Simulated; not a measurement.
## CdAu (Pm-3m), one atom moved over a plane

All numbers below come from DFT PBEsol, scalar-relativistic, plane waves, PAW. Settings: plane waves to 420 eV, k-mesh 14×14×14 (Γ-centred), Gaussian smearing 0.15 eV. Spin–orbit coupling is left out, which can shift energies with elements as heavy as these. No spin polarisation. Energies are free energies at this smearing, counted from the undisturbed cell; pressure is positive in compression.

The undisturbed cell (as given, not relaxed at this level; it stands at -2.2 GPa):

```yaml
crystal:
  lattice:
    - [3.34000, 0.00000, 0.00000]
    - [0.00000, 3.34000, 0.00000]
    - [0.00000, 0.00000, 3.34000]
  atoms:
    - { symbol: Cd, position: [0.50000, 0.50000, 0.50000] }
    - { symbol: Au, position: [0.00000, 0.00000, 0.00000] }
```

Atom 1 (Cd) is moved by p along (0.707, 0.707, 0.000) and q along (0.000, 0.000, 1.000) (Å), all else fixed. Points are written (p, q).

Energy above the undisturbed cell in eV/cell (a dash: not computed):

```csv
p \ q,-0.600,-0.300,0.000,0.300,0.600
-0.600,3.48,1.56,0.94,1.56,3.48
-0.300,1.14,0.42,0.18,0.42,1.14
0.000,0.62,0.16,0.00,0.16,0.62
0.300,1.14,0.42,0.18,0.42,1.14
0.600,3.48,1.56,0.94,1.56,3.48
```

Pressure in GPa:

| p \ q | -0.600 | -0.300 | 0.000 | 0.300 | 0.600 |
| --- | --- | --- | --- | --- | --- |
| -0.600 | 49.2 | 24.5 | 16.0 | 24.5 | 49.2 |
| -0.300 | 19.7 | 6.5 | 1.8 | 6.5 | 19.7 |
| 0.000 | 12.0 | 1.6 | -2.2 | 1.6 | 12.0 |
| 0.300 | 19.7 | 6.5 | 1.8 | 6.5 | 19.7 |
| 0.600 | 49.2 | 24.5 | 16.0 | 24.5 | 49.2 |

Run times: 9 of the runs behind this (PBEsol single point; inputs of 2 atoms) took 5 to 72 s of wall time each (median 42 s), on one thread of Arm Neoverse V1 or Arm Neoverse V2. Launch command: `dft run input.yaml --threads 1 --pin off --max-ram 2560MiB --backend cpu --events-out ev --progress --plain --runs-dir out`. The hosts were shared, and the program was a development build.
